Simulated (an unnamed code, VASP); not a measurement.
Cd in VASP and in the unnamed code

Contents of INCAR:

```
SYSTEM = Cd
ALGO     = Normal         ! electronic algorithm
EDIFF    = 1E-6           ! SCF threshold, eV
EDIFFG   = -0.01          ! ionic threshold
ENCUT    = 600            ! plane-wave cutoff, eV
GGA      = PE             ! functional
IBRION   = 2              ! ionic algorithm
ISIF     = 3              ! what is computed and relaxed
ISMEAR   = 0              ! smearing method
LASPH    = .TRUE.         ! aspherical terms in the spheres
LCHARG   = .FALSE.        ! write CHGCAR
LREAL    = .FALSE.        ! projectors in reciprocal space
LWAVE    = .FALSE.        ! write WAVECAR
NELM     = 100            ! most SCF steps
NSW      = 80             ! ionic steps
PREC     = Accurate       ! precision mode
SIGMA    = 0.1            ! smearing width, eV
```

The input KPOINTS:

```
k-points
0
G
  14 14 14
  0 0 0
```

File POSCAR:

```
Cd
1.0
   -2.1033789255      2.1033789255      1.9654393695
    2.1033789255     -2.1033789255      1.9654393695
    2.1033789255      2.1033789255     -1.9654393695
Cd
1
Direct
    0.0000000000      0.0000000000      0.0000000000
```

Input for the unnamed code:

```yaml
crystal:
  lattice:
    - [-2.1033789255, 2.1033789255, 1.9654393695]
    - [2.1033789255, -2.1033789255, 1.9654393695]
    - [2.1033789255, 2.1033789255, -1.9654393695]
  atoms:
    - { symbol: Cd, position: [0.0, 0.0, 0.0] }
basis:
  ecutwfc: 420
kpoints:
  mp_grid: { grid: [14, 14, 14] }
hamiltonian:
  xc: pbe
scf:
  occupations: { method: gaussian, width: 0.1 }
output:
  forces: true
  stress: true
  eigenvalues: true
relax:
  adjacent_minimum: "off"
  f_tol: 0.01
  max_steps: 60
  cell: { stress_tol: 0.1 }
```

Alike in both runs: task relaxation of cell and atoms; functional PBE; k mesh 14 × 14 × 14; occupations gaussian, width 0.1 eV; no spin polarisation.

|  | VASP | unnamed code |
| --- | --- | --- |
| version | VASP 6.6.1 | unnamed code |
| potentials or method | VASP PAW PBE potentials, release 64 (Cd) | scalar-relativistic, plane waves, PAW |
| plane-wave cutoff (eV) | 600 | 420 |
| valence electrons in the cell | 12 | 20 |

```tsv
	VASP	unnamed code	unnamed code less VASP
gap on the k mesh at the Fermi level, each at its own relaxed structure (eV)	none	none	-
relaxed volume (Å³/atom)	23.44	23.31	-0.132
relaxed cell length with the largest relative difference (Å)	3.183	3.177	-0.0061
energy change over the relaxation (meV/atom)	-274	-280	-5.8
```

A gap of «none» marks a metal or a gap that the smearing closes. The two sets of potentials don't hold the same shells in valence.

Caveats: the volume moved by over 15 % (VASP).
